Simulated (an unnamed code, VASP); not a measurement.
Given: the input of a run of VASP 6.6.1 on HfO2.

Contents of INCAR:

```
SYSTEM = HfO2
  ALGO = Fast
  EDIFF = 1E-6
  EDIFFG = -0.005
  ENCUT = 600
  GGA = PS
  IBRION = 2
  ISIF = 3
  ISMEAR = -1
  IVDW = 13
  LASPH = .TRUE.
  LCHARG = .FALSE.
  LREAL = .FALSE.
  LWAVE = .FALSE.
  NELM = 60
  NSW = 40
  PREC = Accurate
  SIGMA = 0.05
```

The input KPOINTS:

```
k-points
0
G
  5 6 5
  0 0 0
```

File POSCAR:

```
HfO2
1.0
    5.2194633600      0.0000000000      0.0000000000
    0.0000000000      5.0047636900      0.0000000000
    0.0000000000      0.0000000000      5.0326850500
Hf O
4 8
Direct
    0.9669940000      0.7325208200      0.7414403500
    0.5330060000      0.7325208200      0.2414403500
    0.4669940000      0.2674791800      0.7414403500
    0.0330060000      0.2674791800      0.2414403500
    0.6321274500      0.9286454000      0.8792672600
    0.8678725500      0.9286454000      0.3792672600
    0.2339485200      0.5398830500      0.4922923900
    0.2660514800      0.5398830500      0.9922923900
    0.7660514800      0.4601169500      0.9922923900
    0.7339485200      0.4601169500      0.4922923900
    0.1321274500      0.0713546000      0.8792672600
    0.3678725500      0.0713546000      0.3792672600
```

Potentials or basis: VASP PAW PBE potentials, release 64 (Hf_pv, O).

Run with:

```console
$ cat potpaw_PBE.64/Hf_pv/POTCAR potpaw_PBE.64/O/POTCAR > POTCAR
$ mpirun -np 1 vasp_std > vasp.out
```

Question: Set up the same calculation for the unnamed code. Potentials there: unnamed-code PAW.

Answer: As run (the cutoff follows the program's own potentials):

File input.yaml:

```yaml
crystal:
  lattice:
    - [5.21946336, 0.0, 0.0]
    - [0.0, 5.00476369, 0.0]
    - [0.0, 0.0, 5.03268505]
  atoms:
    - { symbol: Hf, position: [0.966994, 0.73252082, 0.74144035] }
    - { symbol: Hf, position: [0.533006, 0.73252082, 0.24144035] }
    - { symbol: Hf, position: [0.466994, 0.26747918, 0.74144035] }
    - { symbol: Hf, position: [0.033006, 0.26747918, 0.24144035] }
    - { symbol: O, position: [0.63212745, 0.9286454, 0.87926726] }
    - { symbol: O, position: [0.86787255, 0.9286454, 0.37926726] }
    - { symbol: O, position: [0.23394852, 0.53988305, 0.49229239] }
    - { symbol: O, position: [0.26605148, 0.53988305, 0.99229239] }
    - { symbol: O, position: [0.76605148, 0.46011695, 0.99229239] }
    - { symbol: O, position: [0.73394852, 0.46011695, 0.49229239] }
    - { symbol: O, position: [0.13212745, 0.0713546, 0.87926726] }
    - { symbol: O, position: [0.36787255, 0.0713546, 0.37926726] }
hamiltonian:
  xc: pbesol
  pseudopotentials: { kind: paw }
  dispersion: d4
kpoints:
  mp_grid: { grid: [5, 6, 5] }
scf:
  occupations: { method: fermi_dirac, width: 0.05 }
output:
  forces: true
  stress: true
  eigenvalues: true
relax:
  f_tol: 0.01
  max_steps: 40
  cell: { stress_tol: 0.05 }
```

Potentials or basis: unnamed-code PAW.

Launch:

```bash
$ dft run input.yaml --threads 4 --pin off --max-ram 11264MiB --backend cpu --events-out ev --progress --plain --runs-dir out
```

Both were run:

|  | VASP | unnamed code | unnamed code less VASP |
| --- | --- | --- | --- |
| gap on the k mesh at the Fermi level, each at its own relaxed structure (eV) | 4.38 | 4.38 | +0.006 |
| relaxed volume (Å³/atom) | 10.79 | 10.93 | +0.146 |
| relaxed cell length with the largest relative difference (Å) | 5.190 | 5.215 | +0.0249 |
| energy change over the relaxation (meV/atom) | -2 | 0 | +1.7 |

The two sets of potentials don't hold the same shells in valence.

Caveats: spin-orbit coupling is left out, which moves the levels of the heavy elements; the PAW data sets were made with another functional, which shifts forces and pressure a little (VASP); an odd mesh through Γ misses points on the zone boundary, where band edges often lie (VASP); odd divisions of the mesh miss points on the zone boundary, where band edges often lie, so the gap on the mesh can be too wide (unnamed code); the plane-wave basis is chosen anew once the cell has moved, so the energies of steps on either side of that aren't comparable (unnamed code); the pressure holds a Pulay correction of +0.9 GPa for the finite cutoff (unnamed code); the PAW data sets come from PBE, with cores solved anew for the run's functional, which leaves a small shift of forces and pressure (unnamed code). PBEsol gaps usually lie below the measured ones, often by a third to a half.

How long it took:

- unnamed code: 87 s of wall time on 4 threads of an Intel Xeon at 2.7 GHz, started by `dft run input.yaml --threads 4 --pin off --max-ram 11264MiB --backend cpu --events-out ev --progress --plain --runs-dir out`.

Each time is that of a single run on a shared host, so it is rough. The unnamed code's time covers its whole relaxation, of 7 steps. The unnamed code was a development build. These times show the scale of the cost.
